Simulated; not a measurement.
## CoO: equation of state with PBEsol

The system is CoO.

```
Co O
1.0
     3.19765    0.00000    0.00000
    -1.59882    2.76924    0.00000
     0.00000    0.00000    5.22871
Co O
2 2
Direct
  0.33333 0.66667 0.50336
  0.00000 0.00000 0.00347
  0.33333 0.66667 0.87156
  0.00000 0.00000 0.37161
```

Measurements of this composition are mostly on another form, of space group No. 225.

* Program: an electronic-structure code
* Task: equation of state
* Functional: PBEsol
* Potentials or basis: all-electron LAPW, scalar-relativistic
* Basis error allowed: 0.001 eV/atom
* k mesh: 10 × 10 × 5
* Occupations: fermi-dirac, width 0.05 eV
* Spin: collinear spin, ferromagnetic start
* Starting moments: [2.0, 2.0, 0.0, 0.0] μB

```
Equilibrium volume                        : 10.66 Å³/atom (rough: see the caveat)
Bulk modulus at fixed shape and positions : 134 GPa (rough)
```

Energy against volume, from the lowest point:
```csv
volume (Å³/atom),energy (meV/atom)
10.881,0.00
11.112,5.70
11.344,14.92
11.575,27.34
11.807,42.67
12.038,60.67
12.270,81.11
```

All runs of the series together: 12 min on 4 threads of Arm Neoverse V2, with other jobs on the host.

Caveat: the minimum lies near or beyond the end of the volumes run; the cell was scaled at fixed shape and fractional positions, which overstates the stiffness of a crystal with free parameters, most of all of layers and chains; the starting moments weren't kept.
